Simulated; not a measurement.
The system is TiNi.

```
Ni Ti
1.0
     2.98807    0.00000    0.00000
     0.00000    2.98807    0.00000
     0.00000    0.00000    2.98807
Ni Ti
1 1
Cartesian
  0.0000 0.0000 0.0000
  1.4940 1.4940 1.4940
```

The cell comes from a database or a generator and needn't be the stable form of this composition.

Alike in all runs: program unnamed; functional PBE; potentials or basis built-in PAW; cutoff 420 eV (not typed: the program's choice for these potentials); k mesh 8 × 8 × 8; occupations fermi-dirac, width 0.05 eV.

Question: Only the start or the spin constraint differs. Which run ends lowest in energy?
A. collinear spin, program default start; fixed moment 0
B. collinear spin, ferromagnetic start of up to 1 μB; fixed moment 2
C. collinear spin, ferromagnetic start of up to 0.75 μB; fixed moment 1.5
D. collinear spin, ferromagnetic start of up to 0.25 μB; fixed moment 0.5
E. collinear spin, ferromagnetic start of up to 0.5 μB; fixed moment 1
F. collinear spin, ferromagnetic start of up to 1.25 μB; fixed moment 2.5

Answer: A.

```csv
start,free energy over the lowest (meV/atom),net moment (μB),site or absolute moments (μB),gap
"collinear spin, ferromagnetic start of up to 0.25 μB; fixed moment 0.5",9.8,0.50,Ni +0.18; Ti +0.24,-
"collinear spin, ferromagnetic start of up to 0.75 μB; fixed moment 1.5",75.3,1.50,Ni +0.57; Ti +0.67,-
"collinear spin, ferromagnetic start of up to 1 μB; fixed moment 2",159.9,2.00,Ni +0.82; Ti +0.82,-
"collinear spin, ferromagnetic start of up to 1.5 μB; fixed moment 3",590.4,3.00,Ni +1.08; Ti +1.25,-
"collinear spin, ferromagnetic start of up to 0.5 μB; fixed moment 1",30.8,1.00,Ni +0.36; Ti +0.47,-
"collinear spin, program default start; fixed moment 0",0.0,0.00,-,-
"collinear spin, ferromagnetic start of up to 1.25 μB; fixed moment 2.5",332.5,2.50,Ni +0.94; Ti +1.04,-
"collinear spin, ferromagnetic start of up to 2 μB; fixed moment 4",1329.1,4.00,Ni +1.38; Ti +1.64,-
```

All polarised runs hold their moment fixed, so the table maps the energy against it. A still lower state may exist.

Caveats: the total moment is fixed, so each spin has its own Fermi level.

Run times: 8 timed runs behind this (PBE single point; inputs of 2 atoms) needed 1 to 2.5 s of wall time each (median 2.2 s), on 2 threads of Intel Xeon Platinum 8488C (Sapphire Rapids). Launch command: `dft run input.yaml --threads 2 --pin off --max-ram 5632MiB --backend cpu --events-out ev --progress --plain --runs-dir out`. The hosts were shared, and the program was a development build.
